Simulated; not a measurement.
## TiAu under changes of volume

One of the cells (17.588 Å³/atom); the others are scaled copies at fixed shape and fractional positions:

```
Au Ti
1.0
     2.98648    0.00000    0.00000
    -1.49324    2.58636    0.00000
     0.00000    0.00000    4.55402
Au Ti
1 1
Direct
  0.33333 0.66667 0.50000
  0.00000 0.00000 0.00000
```

Measurements of this composition are mostly on another form, of space group No. 51.

| Property | Result |
| --- | --- |
| Program | unnamed code |
| Functional | PBE |
| Potentials or basis | all-electron LAPW, scalar-relativistic |
| Cutoff | 256 eV (chosen from the basis error) |
| Basis error allowed | 0.0005 eV/atom |
| k mesh | 10 × 10 × 6 |
| Occupations | fermi-dirac, width 0.05 eV |
| Spin | no spin polarisation |

```csv
volume (Å³/atom),energy over the lowest point (meV/atom),pressure (GPa)
16.533,?,?
16.884,6.40,4.5
17.236,0.12,1.5
17.588,0.00,-1.2
17.940,5.32,-3.5
18.291,15.47,-5.6
18.643,29.90,-7.4
```

Task: What does the run at 16.533 Å³/atom give?

Result: Energy over the lowest point 19.62 meV/atom; pressure 7.8 GPa.

Worked out: A Birch-Murnaghan fit of order 3 (a polynomial in V^(-2/3)) to the other rows has its minimum at 17.42 Å³/atom with B0 = V·E''(V) = 130 GPa and B' = 5.0 at fixed shape and positions, which overstates the stiffness. It gives 19.58 meV/atom at 16.533 Å³/atom, against the run's 19.62, and -dE/dV = 7.7 GPa, against 7.8.

Energies are extrapolated to zero smearing.

Time and hardware: 7 timed runs behind this (PBE single point; inputs of 2 atoms) took 31 to 44 s of wall time each (median 40 s), on one thread of AMD EPYC 7R13 (Zen 3). Launch command: `dft run input.yaml --threads 1 --pin off --max-ram 3072MiB --backend cpu --events-out ev --progress --plain --runs-dir out`. The hosts were shared, so the times are rough. The program was a development build.
